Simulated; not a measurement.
## Band table of CdSe

```xyz
4
Lattice="4.2985 0.0000 0.0000 -2.1492 3.7226 0.0000 0.0000 0.0000 7.0152" Properties=species:S:1:pos:R:3 pbc="T T T"
Cd    2.1492    1.2409    0.0000
Cd    0.0000    2.4817    3.5076
Se    2.1492    1.2409    2.6307
Se    0.0000    2.4817    6.1383
```

Atoms are numbered in the order listed.

The cell is COD entry 9011664, as deposited and not checked against the literature; nothing was relaxed. Its inner coordinates are ideal values, not refined ones.

All numbers below come from an electronic-structure code, DFT, PBE, all-electron LAPW, scalar-relativistic.

Sampling and basis: a Γ-centred 7×7×4 k mesh, Fermi–Dirac smearing of 0.02 eV, basis error target 0.5 meV/atom, no spin polarisation.

Path points, in fractions of the reciprocal vectors: Γ (0.000, 0.000, 0.000), M (0.500, 0.000, 0.000), K (0.333, 0.333, 0.000), A (0.000, 0.000, 0.500), L (0.500, 0.000, 0.500), H (0.333, 0.333, 0.500). Levels in eV from the valence-band top; bands 37 to 62, counted from the lowest band of the run. The gap is 0.67 eV, direct at Γ.

```
# k(1/Å) point b37 b38 b39 b40 b41 b42 b43 b44 b45 b46 b47 b48 b49 b50 b51 b52 b53 b54 b55 b56 b57 b58 b59 b60 b61 b62
0.000 Γ -12.61 -12.23 -7.94 -7.92 -7.92 -7.85 -7.85 -7.59 -7.59 -7.53 -7.53 -7.26 -4.40 -0.77 -0.77 -0.05 0.00 0.00 0.67 2.22 5.87 5.87 6.15 7.04 7.04 7.70
0.060 - -12.61 -12.23 -7.93 -7.92 -7.92 -7.85 -7.85 -7.59 -7.59 -7.53 -7.53 -7.26 -4.39 -0.84 -0.79 -0.17 -0.06 -0.01 0.83 2.29 5.82 5.89 6.18 7.00 7.07 7.68
0.121 - -12.60 -12.22 -7.93 -7.92 -7.91 -7.85 -7.85 -7.60 -7.59 -7.54 -7.53 -7.25 -4.37 -1.02 -0.84 -0.49 -0.09 -0.04 1.14 2.47 5.68 5.95 6.24 6.90 7.16 7.60
0.181 - -12.58 -12.21 -7.92 -7.91 -7.90 -7.84 -7.84 -7.60 -7.59 -7.54 -7.53 -7.24 -4.33 -1.29 -0.91 -0.83 -0.14 -0.08 1.47 2.73 5.50 6.05 6.31 6.79 7.31 7.49
0.241 - -12.55 -12.20 -7.92 -7.90 -7.88 -7.83 -7.82 -7.60 -7.59 -7.55 -7.53 -7.22 -4.28 -1.59 -1.17 -1.01 -0.21 -0.14 1.79 3.00 5.33 6.16 6.31 6.78 7.36 7.50
0.301 - -12.52 -12.19 -7.91 -7.89 -7.85 -7.81 -7.81 -7.61 -7.59 -7.56 -7.52 -7.20 -4.22 -1.91 -1.51 -1.13 -0.29 -0.22 2.08 3.24 5.21 6.20 6.27 6.93 7.23 7.74
0.362 - -12.48 -12.17 -7.89 -7.88 -7.82 -7.79 -7.79 -7.62 -7.59 -7.56 -7.52 -7.18 -4.15 -2.23 -1.83 -1.25 -0.40 -0.30 2.36 3.41 5.15 6.05 6.37 7.12 7.20 8.02
0.422 - -12.44 -12.16 -7.88 -7.87 -7.80 -7.77 -7.75 -7.62 -7.58 -7.57 -7.52 -7.16 -4.09 -2.51 -2.13 -1.37 -0.53 -0.38 2.59 3.49 5.15 5.92 6.44 7.17 7.45 7.97
0.482 - -12.40 -12.15 -7.87 -7.86 -7.77 -7.75 -7.71 -7.63 -7.58 -7.57 -7.52 -7.14 -4.05 -2.77 -2.40 -1.49 -0.66 -0.47 2.79 3.50 5.13 5.83 6.48 7.29 7.74 7.93
0.543 - -12.36 -12.13 -7.87 -7.85 -7.75 -7.74 -7.68 -7.63 -7.57 -7.55 -7.51 -7.12 -4.04 -2.99 -2.60 -1.59 -0.81 -0.55 2.95 3.47 5.08 5.82 6.50 7.49 7.83 8.14
0.603 - -12.32 -12.13 -7.86 -7.85 -7.74 -7.72 -7.66 -7.62 -7.56 -7.51 -7.51 -7.11 -4.07 -3.19 -2.71 -1.69 -0.96 -0.62 3.06 3.43 5.00 5.87 6.49 7.66 7.85 8.49
0.663 - -12.29 -12.12 -7.85 -7.84 -7.72 -7.71 -7.66 -7.62 -7.56 -7.51 -7.45 -7.11 -4.12 -3.37 -2.74 -1.76 -1.11 -0.68 3.14 3.40 4.91 5.95 6.48 7.72 7.92 8.88
0.723 - -12.26 -12.12 -7.85 -7.84 -7.71 -7.70 -7.66 -7.62 -7.55 -7.50 -7.38 -7.13 -4.17 -3.51 -2.72 -1.82 -1.23 -0.72 3.18 3.37 4.83 6.04 6.47 7.71 7.96 9.28
0.784 - -12.25 -12.12 -7.85 -7.84 -7.70 -7.69 -7.67 -7.62 -7.55 -7.50 -7.32 -7.15 -4.21 -3.61 -2.69 -1.85 -1.32 -0.75 3.21 3.35 4.79 6.11 6.46 7.70 7.96 9.59
0.844 M -12.24 -12.12 -7.85 -7.84 -7.70 -7.68 -7.68 -7.62 -7.54 -7.50 -7.29 -7.16 -4.22 -3.65 -2.67 -1.86 -1.35 -0.75 3.22 3.34 4.77 6.14 6.45 7.70 7.95 9.71
0.879 - -12.24 -12.12 -7.85 -7.84 -7.70 -7.68 -7.68 -7.62 -7.54 -7.50 -7.29 -7.16 -4.22 -3.65 -2.67 -1.87 -1.35 -0.77 3.24 3.37 4.77 6.14 6.45 7.72 7.95 9.70
0.914 - -12.24 -12.12 -7.85 -7.84 -7.70 -7.68 -7.68 -7.62 -7.55 -7.50 -7.29 -7.16 -4.21 -3.64 -2.67 -1.91 -1.36 -0.81 3.29 3.44 4.75 6.14 6.42 7.76 7.93 9.64
0.948 - -12.23 -12.12 -7.85 -7.84 -7.70 -7.68 -7.67 -7.62 -7.55 -7.51 -7.28 -7.16 -4.20 -3.64 -2.66 -1.96 -1.37 -0.87 3.38 3.55 4.72 6.13 6.40 7.83 7.90 9.55
0.983 - -12.23 -12.12 -7.85 -7.83 -7.70 -7.69 -7.67 -7.62 -7.55 -7.51 -7.27 -7.15 -4.18 -3.64 -2.66 -2.03 -1.39 -0.96 3.50 3.69 4.69 6.12 6.38 7.86 7.92 9.43
1.018 - -12.22 -12.12 -7.85 -7.83 -7.70 -7.69 -7.66 -7.61 -7.55 -7.51 -7.27 -7.14 -4.16 -3.64 -2.66 -2.10 -1.41 -1.05 3.63 3.87 4.64 6.12 6.37 7.82 8.01 9.29
1.053 - -12.22 -12.12 -7.85 -7.82 -7.70 -7.69 -7.65 -7.61 -7.56 -7.52 -7.26 -7.14 -4.13 -3.64 -2.67 -2.16 -1.45 -1.16 3.78 4.06 4.59 6.12 6.38 7.76 8.09 9.15
1.088 - -12.21 -12.12 -7.86 -7.81 -7.70 -7.69 -7.65 -7.61 -7.56 -7.52 -7.25 -7.13 -4.10 -3.65 -2.70 -2.19 -1.48 -1.26 3.93 4.26 4.53 6.13 6.42 7.69 8.17 9.02
1.122 - -12.20 -12.12 -7.86 -7.80 -7.71 -7.69 -7.64 -7.61 -7.57 -7.53 -7.24 -7.12 -4.06 -3.65 -2.75 -2.20 -1.53 -1.36 4.07 4.46 4.47 6.17 6.48 7.62 8.21 8.86
1.157 - -12.19 -12.12 -7.86 -7.79 -7.71 -7.69 -7.63 -7.60 -7.57 -7.53 -7.22 -7.12 -4.02 -3.67 -2.82 -2.18 -1.58 -1.44 4.20 4.43 4.63 6.24 6.56 7.55 8.21 8.61
1.192 - -12.18 -12.13 -7.87 -7.78 -7.72 -7.69 -7.62 -7.60 -7.57 -7.53 -7.21 -7.12 -3.98 -3.68 -2.89 -2.15 -1.63 -1.52 4.27 4.45 4.76 6.36 6.66 7.47 8.14 8.36
1.227 - -12.17 -12.13 -7.87 -7.77 -7.72 -7.69 -7.62 -7.60 -7.58 -7.54 -7.19 -7.12 -3.93 -3.71 -2.96 -2.10 -1.69 -1.59 4.26 4.53 4.83 6.53 6.77 7.38 8.05 8.13
1.262 - -12.17 -12.14 -7.87 -7.76 -7.73 -7.69 -7.61 -7.60 -7.58 -7.54 -7.18 -7.12 -3.89 -3.74 -3.01 -2.04 -1.75 -1.64 4.24 4.63 4.85 6.73 6.89 7.30 7.91 7.94
1.296 - -12.16 -12.14 -7.87 -7.75 -7.73 -7.69 -7.60 -7.60 -7.58 -7.54 -7.16 -7.13 -3.85 -3.77 -3.05 -1.97 -1.82 -1.67 4.22 4.72 4.84 6.93 7.01 7.21 7.75 7.83
1.331 K -12.15 -12.15 -7.87 -7.74 -7.74 -7.69 -7.60 -7.60 -7.58 -7.54 -7.14 -7.14 -3.81 -3.81 -3.06 -1.89 -1.89 -1.68 4.21 4.79 4.79 7.02 7.12 7.12 7.73 7.73
1.401 - -12.17 -12.13 -7.87 -7.76 -7.73 -7.69 -7.61 -7.60 -7.58 -7.54 -7.19 -7.11 -3.88 -3.73 -3.01 -2.05 -1.73 -1.64 4.24 4.63 4.87 6.74 6.97 7.28 7.57 8.16
1.470 - -12.19 -12.12 -7.87 -7.78 -7.72 -7.69 -7.61 -7.60 -7.58 -7.54 -7.25 -7.09 -3.95 -3.65 -2.88 -2.22 -1.55 -1.55 4.32 4.42 4.88 6.35 6.84 7.34 7.45 8.63
1.540 - -12.22 -12.12 -7.86 -7.79 -7.72 -7.70 -7.62 -7.60 -7.57 -7.54 -7.32 -7.08 -3.99 -3.53 -2.69 -2.38 -1.42 -1.36 4.19 4.46 4.83 5.98 6.73 7.21 7.48 8.81
1.610 - -12.26 -12.12 -7.86 -7.81 -7.73 -7.71 -7.62 -7.60 -7.57 -7.55 -7.40 -7.08 -4.00 -3.36 -2.51 -2.46 -1.26 -1.17 3.93 4.62 4.73 5.65 6.65 7.01 7.58 8.69
1.679 - -12.30 -12.12 -7.86 -7.83 -7.74 -7.72 -7.63 -7.60 -7.58 -7.57 -7.46 -7.09 -4.00 -3.15 -2.59 -2.21 -1.07 -0.99 3.65 4.54 4.88 5.40 6.60 6.81 7.70 8.45
1.749 - -12.35 -12.13 -7.86 -7.85 -7.75 -7.74 -7.64 -7.61 -7.59 -7.57 -7.50 -7.11 -4.00 -2.88 -2.59 -1.95 -0.89 -0.81 3.35 4.35 5.13 5.21 6.59 6.65 7.81 8.22
1.818 - -12.40 -12.15 -7.87 -7.86 -7.77 -7.77 -7.69 -7.62 -7.59 -7.57 -7.51 -7.14 -4.03 -2.58 -2.49 -1.70 -0.70 -0.65 3.03 4.11 5.10 5.40 6.56 6.59 7.85 8.02
1.888 - -12.44 -12.16 -7.88 -7.88 -7.79 -7.79 -7.75 -7.61 -7.59 -7.57 -7.52 -7.16 -4.09 -2.30 -2.24 -1.45 -0.52 -0.50 2.70 3.85 5.08 5.66 6.53 6.59 7.76 7.88
1.958 - -12.49 -12.18 -7.90 -7.89 -7.83 -7.80 -7.78 -7.61 -7.59 -7.56 -7.52 -7.19 -4.17 -2.03 -1.87 -1.24 -0.37 -0.36 2.36 3.54 5.13 5.88 6.56 6.57 7.57 7.78
2.027 - -12.53 -12.19 -7.91 -7.90 -7.86 -7.82 -7.81 -7.61 -7.59 -7.55 -7.52 -7.21 -4.24 -1.72 -1.48 -1.05 -0.25 -0.23 2.00 3.21 5.25 6.02 6.48 6.64 7.45 7.61
2.097 - -12.57 -12.21 -7.92 -7.91 -7.89 -7.83 -7.83 -7.60 -7.59 -7.55 -7.53 -7.23 -4.31 -1.39 -1.10 -0.87 -0.17 -0.13 1.62 2.86 5.43 6.04 6.37 6.73 7.38 7.47
2.166 - -12.59 -12.22 -7.93 -7.92 -7.91 -7.85 -7.84 -7.60 -7.59 -7.54 -7.53 -7.25 -4.36 -1.09 -0.88 -0.58 -0.10 -0.05 1.24 2.55 5.63 5.97 6.27 6.87 7.20 7.58
2.236 - -12.61 -12.23 -7.93 -7.92 -7.92 -7.85 -7.85 -7.59 -7.59 -7.53 -7.53 -7.26 -4.39 -0.86 -0.79 -0.22 -0.06 -0.01 0.88 2.31 5.80 5.90 6.19 6.99 7.08 7.67
2.306 Γ -12.61 -12.23 -7.94 -7.92 -7.92 -7.85 -7.85 -7.59 -7.59 -7.53 -7.53 -7.26 -4.40 -0.77 -0.77 -0.05 0.00 0.00 0.67 2.22 5.87 5.87 6.15 7.04 7.04 7.70
2.338 - -12.61 -12.23 -7.93 -7.92 -7.92 -7.85 -7.85 -7.59 -7.59 -7.53 -7.53 -7.27 -4.39 -0.77 -0.77 -0.11 0.00 0.00 0.73 2.22 5.88 5.88 6.14 7.03 7.03 7.68
2.370 - -12.61 -12.24 -7.93 -7.92 -7.92 -7.86 -7.86 -7.59 -7.59 -7.53 -7.53 -7.28 -4.36 -0.76 -0.76 -0.25 -0.01 -0.01 0.86 2.23 5.88 5.88 6.10 7.01 7.01 7.63
2.402 - -12.60 -12.24 -7.93 -7.92 -7.92 -7.86 -7.86 -7.59 -7.59 -7.53 -7.53 -7.30 -4.30 -0.75 -0.75 -0.43 -0.02 -0.02 1.03 2.24 5.89 5.89 6.04 6.98 6.98 7.55
2.434 - -12.59 -12.25 -7.92 -7.92 -7.92 -7.86 -7.86 -7.59 -7.59 -7.53 -7.53 -7.33 -4.22 -0.73 -0.73 -0.62 -0.04 -0.04 1.20 2.25 5.90 5.90 5.97 6.93 6.93 7.43
2.466 - -12.58 -12.26 -7.92 -7.92 -7.91 -7.86 -7.86 -7.59 -7.59 -7.53 -7.53 -7.37 -4.12 -0.83 -0.71 -0.71 -0.06 -0.06 1.38 2.27 5.89 5.92 5.92 6.88 6.88 7.30
2.498 - -12.57 -12.27 -7.92 -7.92 -7.91 -7.86 -7.86 -7.58 -7.58 -7.54 -7.54 -7.41 -4.00 -1.03 -0.69 -0.69 -0.09 -0.09 1.56 2.29 5.80 5.94 5.94 6.82 6.82 7.15
2.530 - -12.56 -12.29 -7.92 -7.92 -7.89 -7.87 -7.87 -7.58 -7.58 -7.54 -7.54 -7.45 -3.87 -1.24 -0.66 -0.66 -0.12 -0.12 1.72 2.31 5.73 5.96 5.96 6.75 6.75 6.98
2.562 - -12.54 -12.30 -7.91 -7.91 -7.88 -7.87 -7.87 -7.58 -7.58 -7.54 -7.54 -7.50 -3.73 -1.45 -0.63 -0.63 -0.16 -0.16 1.87 2.33 5.67 5.99 5.99 6.68 6.68 6.81
2.594 - -12.52 -12.32 -7.91 -7.91 -7.87 -7.87 -7.86 -7.58 -7.58 -7.54 -7.54 -7.54 -3.57 -1.66 -0.60 -0.60 -0.19 -0.19 2.01 2.36 5.63 6.03 6.03 6.61 6.61 6.63
2.626 - -12.50 -12.34 -7.91 -7.91 -7.88 -7.88 -7.84 -7.59 -7.57 -7.57 -7.54 -7.54 -3.41 -1.86 -0.57 -0.57 -0.23 -0.23 2.13 2.38 5.62 6.07 6.07 6.45 6.54 6.54
2.658 - -12.48 -12.36 -7.90 -7.90 -7.88 -7.88 -7.82 -7.63 -7.57 -7.57 -7.55 -7.55 -3.24 -2.07 -0.53 -0.53 -0.27 -0.27 2.22 2.39 5.63 6.11 6.11 6.28 6.47 6.47
2.689 - -12.46 -12.38 -7.90 -7.90 -7.89 -7.89 -7.80 -7.67 -7.56 -7.56 -7.55 -7.55 -3.05 -2.27 -0.49 -0.49 -0.32 -0.32 2.30 2.40 5.68 6.12 6.16 6.16 6.40 6.40
2.721 - -12.44 -12.40 -7.90 -7.90 -7.89 -7.89 -7.77 -7.70 -7.56 -7.56 -7.55 -7.55 -2.87 -2.48 -0.45 -0.45 -0.36 -0.36 2.35 2.40 5.75 5.98 6.21 6.21 6.33 6.33
2.753 A -12.42 -12.42 -7.89 -7.89 -7.89 -7.89 -7.74 -7.74 -7.56 -7.56 -7.56 -7.56 -2.67 -2.67 -0.40 -0.40 -0.40 -0.40 2.38 2.38 5.85 5.85 6.27 6.27 6.27 6.27
2.814 - -12.42 -12.42 -7.89 -7.89 -7.89 -7.89 -7.74 -7.74 -7.56 -7.56 -7.56 -7.56 -2.68 -2.68 -0.46 -0.46 -0.42 -0.42 2.44 2.44 5.76 5.76 6.30 6.30 6.33 6.33
2.874 - -12.41 -12.41 -7.89 -7.89 -7.89 -7.89 -7.73 -7.73 -7.56 -7.56 -7.55 -7.55 -2.69 -2.69 -0.60 -0.60 -0.46 -0.46 2.61 2.61 5.57 5.57 6.38 6.38 6.43 6.43
2.934 - -12.39 -12.39 -7.88 -7.88 -7.88 -7.88 -7.73 -7.73 -7.56 -7.56 -7.55 -7.55 -2.73 -2.73 -0.79 -0.79 -0.52 -0.52 2.83 2.83 5.37 5.37 6.50 6.50 6.51 6.51
2.995 - -12.37 -12.37 -7.87 -7.87 -7.87 -7.87 -7.72 -7.72 -7.56 -7.56 -7.54 -7.54 -2.78 -2.78 -0.99 -0.99 -0.60 -0.60 3.06 3.06 5.19 5.19 6.55 6.55 6.67 6.67
3.055 - -12.35 -12.35 -7.86 -7.86 -7.85 -7.85 -7.71 -7.71 -7.56 -7.56 -7.53 -7.53 -2.88 -2.88 -1.17 -1.17 -0.70 -0.70 3.25 3.25 5.06 5.06 6.59 6.59 6.87 6.87
3.115 - -12.32 -12.32 -7.85 -7.85 -7.84 -7.84 -7.69 -7.69 -7.55 -7.55 -7.51 -7.51 -3.01 -3.01 -1.30 -1.30 -0.81 -0.81 3.36 3.36 5.01 5.01 6.65 6.65 7.07 7.07
3.175 - -12.30 -12.30 -7.84 -7.84 -7.82 -7.82 -7.68 -7.68 -7.55 -7.55 -7.49 -7.49 -3.19 -3.19 -1.38 -1.38 -0.91 -0.91 3.37 3.37 5.01 5.01 6.75 6.75 7.28 7.28
3.236 - -12.27 -12.27 -7.83 -7.83 -7.81 -7.81 -7.66 -7.66 -7.55 -7.55 -7.45 -7.45 -3.39 -3.39 -1.42 -1.42 -1.01 -1.01 3.32 3.32 5.02 5.02 6.91 6.91 7.47 7.47
3.296 - -12.24 -12.24 -7.83 -7.83 -7.80 -7.80 -7.65 -7.65 -7.54 -7.54 -7.41 -7.41 -3.60 -3.60 -1.43 -1.43 -1.11 -1.11 3.23 3.23 5.01 5.01 7.12 7.12 7.63 7.63
3.356 - -12.22 -12.22 -7.82 -7.82 -7.78 -7.78 -7.64 -7.64 -7.54 -7.54 -7.36 -7.36 -3.80 -3.80 -1.43 -1.43 -1.19 -1.19 3.14 3.14 4.98 4.98 7.33 7.33 7.75 7.75
3.417 - -12.20 -12.20 -7.82 -7.82 -7.77 -7.77 -7.63 -7.63 -7.54 -7.54 -7.32 -7.32 -3.97 -3.97 -1.41 -1.41 -1.26 -1.26 3.06 3.06 4.94 4.94 7.51 7.51 7.83 7.83
3.477 - -12.18 -12.18 -7.82 -7.82 -7.77 -7.77 -7.62 -7.62 -7.53 -7.53 -7.28 -7.28 -4.10 -4.10 -1.39 -1.39 -1.31 -1.31 2.99 2.99 4.90 4.90 7.63 7.63 7.89 7.89
3.537 - -12.17 -12.17 -7.82 -7.82 -7.76 -7.76 -7.62 -7.62 -7.53 -7.53 -7.25 -7.25 -4.19 -4.19 -1.38 -1.38 -1.34 -1.34 2.95 2.95 4.88 4.88 7.70 7.70 7.92 7.92
3.597 L -12.17 -12.17 -7.82 -7.82 -7.76 -7.76 -7.62 -7.62 -7.53 -7.53 -7.24 -7.24 -4.22 -4.22 -1.37 -1.37 -1.35 -1.35 2.94 2.94 4.87 4.87 7.72 7.72 7.93 7.93
3.632 - -12.17 -12.17 -7.82 -7.82 -7.76 -7.76 -7.62 -7.62 -7.53 -7.53 -7.24 -7.24 -4.22 -4.22 -1.42 -1.42 -1.32 -1.32 2.95 2.95 4.87 4.87 7.62 7.62 8.01 8.01
3.667 - -12.17 -12.17 -7.82 -7.82 -7.76 -7.76 -7.62 -7.62 -7.53 -7.53 -7.23 -7.23 -4.21 -4.21 -1.49 -1.49 -1.29 -1.29 3.00 3.00 4.90 4.90 7.46 7.46 8.13 8.13
3.702 - -12.17 -12.17 -7.81 -7.81 -7.76 -7.76 -7.62 -7.62 -7.53 -7.53 -7.23 -7.23 -4.21 -4.21 -1.57 -1.57 -1.26 -1.26 3.07 3.07 4.94 4.94 7.28 7.28 8.23 8.23
3.737 - -12.17 -12.17 -7.81 -7.81 -7.76 -7.76 -7.62 -7.62 -7.54 -7.54 -7.22 -7.22 -4.20 -4.20 -1.67 -1.67 -1.24 -1.24 3.15 3.15 5.01 5.01 7.10 7.10 8.30 8.30
3.771 - -12.16 -12.16 -7.81 -7.81 -7.76 -7.76 -7.62 -7.62 -7.54 -7.54 -7.21 -7.21 -4.19 -4.19 -1.77 -1.77 -1.22 -1.22 3.25 3.25 5.09 5.09 6.93 6.93 8.34 8.34
3.806 - -12.16 -12.16 -7.80 -7.80 -7.77 -7.77 -7.61 -7.61 -7.54 -7.54 -7.20 -7.20 -4.17 -4.17 -1.88 -1.88 -1.21 -1.21 3.36 3.36 5.19 5.19 6.77 6.77 8.36 8.36
3.841 - -12.16 -12.16 -7.80 -7.80 -7.77 -7.77 -7.61 -7.61 -7.55 -7.55 -7.19 -7.19 -4.16 -4.16 -1.99 -1.99 -1.19 -1.19 3.45 3.45 5.30 5.30 6.62 6.62 8.36 8.36
3.876 - -12.15 -12.15 -7.80 -7.80 -7.77 -7.77 -7.61 -7.61 -7.55 -7.55 -7.18 -7.18 -4.15 -4.15 -2.10 -2.10 -1.18 -1.18 3.54 3.54 5.42 5.42 6.49 6.49 8.35 8.35
3.911 - -12.15 -12.15 -7.79 -7.79 -7.77 -7.77 -7.61 -7.61 -7.56 -7.56 -7.17 -7.17 -4.14 -4.14 -2.20 -2.20 -1.17 -1.17 3.61 3.61 5.55 5.55 6.39 6.39 8.35 8.35
3.945 - -12.15 -12.15 -7.79 -7.79 -7.77 -7.77 -7.61 -7.61 -7.56 -7.56 -7.16 -7.16 -4.13 -4.13 -2.28 -2.28 -1.16 -1.16 3.67 3.67 5.65 5.65 6.31 6.31 8.37 8.37
3.980 - -12.15 -12.15 -7.79 -7.79 -7.77 -7.77 -7.60 -7.60 -7.57 -7.57 -7.15 -7.15 -4.12 -4.12 -2.35 -2.35 -1.15 -1.15 3.72 3.72 5.73 5.73 6.27 6.27 8.42 8.42
4.015 - -12.14 -12.14 -7.78 -7.78 -7.77 -7.77 -7.60 -7.60 -7.57 -7.57 -7.14 -7.14 -4.12 -4.12 -2.40 -2.40 -1.14 -1.14 3.74 3.74 5.78 5.78 6.26 6.26 8.52 8.52
4.050 - -12.14 -12.14 -7.78 -7.78 -7.77 -7.77 -7.59 -7.59 -7.58 -7.58 -7.13 -7.13 -4.12 -4.12 -2.43 -2.43 -1.14 -1.14 3.76 3.76 5.80 5.80 6.26 6.26 8.67 8.67
4.085 H -12.14 -12.14 -7.78 -7.78 -7.77 -7.77 -7.59 -7.59 -7.58 -7.58 -7.13 -7.13 -4.12 -4.12 -2.44 -2.44 -1.14 -1.14 3.76 3.76 5.80 5.80 6.26 6.26 8.85 8.85
4.154 - -12.14 -12.14 -7.78 -7.78 -7.77 -7.77 -7.60 -7.60 -7.57 -7.57 -7.14 -7.14 -4.11 -4.11 -2.40 -2.40 -1.14 -1.14 3.75 3.75 5.78 5.78 6.26 6.26 8.45 8.45
4.224 - -12.15 -12.15 -7.79 -7.79 -7.77 -7.77 -7.61 -7.61 -7.56 -7.56 -7.17 -7.17 -4.08 -4.08 -2.30 -2.30 -1.16 -1.16 3.73 3.73 5.72 5.72 6.29 6.29 8.09 8.09
4.293 - -12.16 -12.16 -7.79 -7.79 -7.77 -7.77 -7.62 -7.62 -7.56 -7.56 -7.21 -7.21 -4.02 -4.02 -2.14 -2.14 -1.19 -1.19 3.72 3.72 5.60 5.60 6.35 6.35 7.79 7.79
4.363 - -12.18 -12.18 -7.80 -7.80 -7.77 -7.77 -7.63 -7.63 -7.55 -7.55 -7.26 -7.26 -3.91 -3.91 -1.96 -1.96 -1.23 -1.23 3.72 3.72 5.46 5.46 6.41 6.41 7.60 7.60
4.433 - -12.21 -12.21 -7.81 -7.81 -7.78 -7.78 -7.64 -7.64 -7.55 -7.55 -7.33 -7.33 -3.75 -3.75 -1.75 -1.75 -1.27 -1.27 3.73 3.73 5.30 5.30 6.42 6.42 7.54 7.54
4.502 - -12.23 -12.23 -7.82 -7.82 -7.79 -7.79 -7.65 -7.65 -7.55 -7.55 -7.39 -7.39 -3.56 -3.56 -1.54 -1.54 -1.29 -1.29 3.74 3.74 5.14 5.14 6.40 6.40 7.54 7.54
4.572 - -12.27 -12.27 -7.83 -7.83 -7.80 -7.80 -7.67 -7.67 -7.55 -7.55 -7.44 -7.44 -3.35 -3.35 -1.39 -1.39 -1.22 -1.22 3.72 3.72 5.00 5.00 6.39 6.39 7.51 7.51
4.641 - -12.30 -12.30 -7.84 -7.84 -7.82 -7.82 -7.68 -7.68 -7.55 -7.55 -7.48 -7.48 -3.15 -3.15 -1.33 -1.33 -1.05 -1.05 3.64 3.64 4.93 4.93 6.40 6.40 7.38 7.38
4.711 - -12.33 -12.33 -7.85 -7.85 -7.84 -7.84 -7.70 -7.70 -7.56 -7.56 -7.51 -7.51 -2.97 -2.97 -1.24 -1.24 -0.86 -0.86 3.48 3.48 4.96 4.96 6.43 6.43 7.15 7.15
4.781 - -12.36 -12.36 -7.86 -7.86 -7.86 -7.86 -7.71 -7.71 -7.56 -7.56 -7.53 -7.53 -2.83 -2.83 -1.08 -1.08 -0.70 -0.70 3.23 3.23 5.08 5.08 6.46 6.46 6.89 6.89
4.850 - -12.39 -12.39 -7.88 -7.88 -7.87 -7.87 -7.72 -7.72 -7.56 -7.56 -7.55 -7.55 -2.75 -2.75 -0.87 -0.87 -0.57 -0.57 2.95 2.95 5.27 5.27 6.46 6.46 6.65 6.65
4.920 - -12.40 -12.40 -7.89 -7.89 -7.88 -7.88 -7.73 -7.73 -7.56 -7.56 -7.55 -7.55 -2.70 -2.70 -0.65 -0.65 -0.48 -0.48 2.67 2.67 5.51 5.51 6.40 6.40 6.47 6.47
4.989 - -12.42 -12.42 -7.89 -7.89 -7.89 -7.89 -7.74 -7.74 -7.56 -7.56 -7.56 -7.56 -2.68 -2.68 -0.47 -0.47 -0.42 -0.42 2.46 2.46 5.73 5.73 6.31 6.31 6.35 6.35
5.059 A -12.42 -12.42 -7.89 -7.89 -7.89 -7.89 -7.74 -7.74 -7.56 -7.56 -7.56 -7.56 -2.67 -2.67 -0.40 -0.40 -0.40 -0.40 2.38 2.38 5.85 5.85 6.27 6.27 6.27 6.27
```

Cost: the run behind this (4 atoms in its input) took 3.1 min (wall time) on one thread of Arm Neoverse V1, with a peak memory of 0.55 GiB. Command: `dft run input.yaml --threads 1 --pin off --max-ram 4096MiB --backend cpu --events-out ev --progress --plain --runs-dir out`. The host was shared, so the time is rough. The program was a development build.
